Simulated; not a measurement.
The system is TiBr2.

```
Br Ti
1.0
     3.62900    0.00000    0.00000
    -1.81450    3.14281    0.00000
     0.00000    0.00000    6.49200
Br Ti
2 1
Direct
  0.66667 0.33333 0.75000
  0.33333 0.66667 0.25000
  0.00000 0.00000 0.00000
```

| Item | Value |
| --- | --- |
| Program | unnamed code |
| Task | relaxation of cell and atoms |
| Functional | LDA |
| Potentials or basis | all-electron LAPW, scalar-relativistic |
| Basis error allowed | 0.002 eV/atom |
| k mesh | 8 × 8 × 4 |
| Occupations | fermi-dirac, width 0.02 eV |
| Spin | no spin polarisation |

At the start: volume 24.68 Å³/atom.

Where does the relaxation end?

Over 7 steps the energy falls by 74.5 meV/atom and the volume is 21.51 Å³/atom (-12.8 %); space group P-3m1 (No. 164, to 0.05 Å).

Step by step:
```
step  energy change (eV)  largest force (eV/Å)  volume (Å³)
   1              0.0000                0.4948        74.04
   2             -0.1990                0.3166        66.12
   3             -0.1991                0.2827        61.48
   4             -0.2227                0.0062        64.68
   5             -0.2231                0.0113        64.46
   6             -0.2232                0.0012        64.53
   7             -0.2234                0.0012        64.53
```

Final structure:
```xyz
3
Lattice="3.3828 0.0000 0.0000 -1.6914 2.9296 0.0000 0.0000 0.0000 6.5111" Properties=species:S:1:pos:R:3 pbc="T T T"
Br    1.6914    0.9765    4.8444
Br    0.0000    1.9531    1.6667
Ti    0.0000    0.0000    0.0000
```

Caveat: the volume moved by -13 % from the deposited cell, more than functionals usually miss.

Run time: the LDA cell relaxation behind this (3 atoms in its input) took 38 s of wall time on 2 threads of Arm Neoverse V2, with a peak memory of 0.38 GiB. Launch command: `dft run input.yaml --threads 2 --pin off --max-ram 6144MiB --backend cpu --events-out ev --progress --plain --runs-dir out`. The host was shared, and the program was a development build.
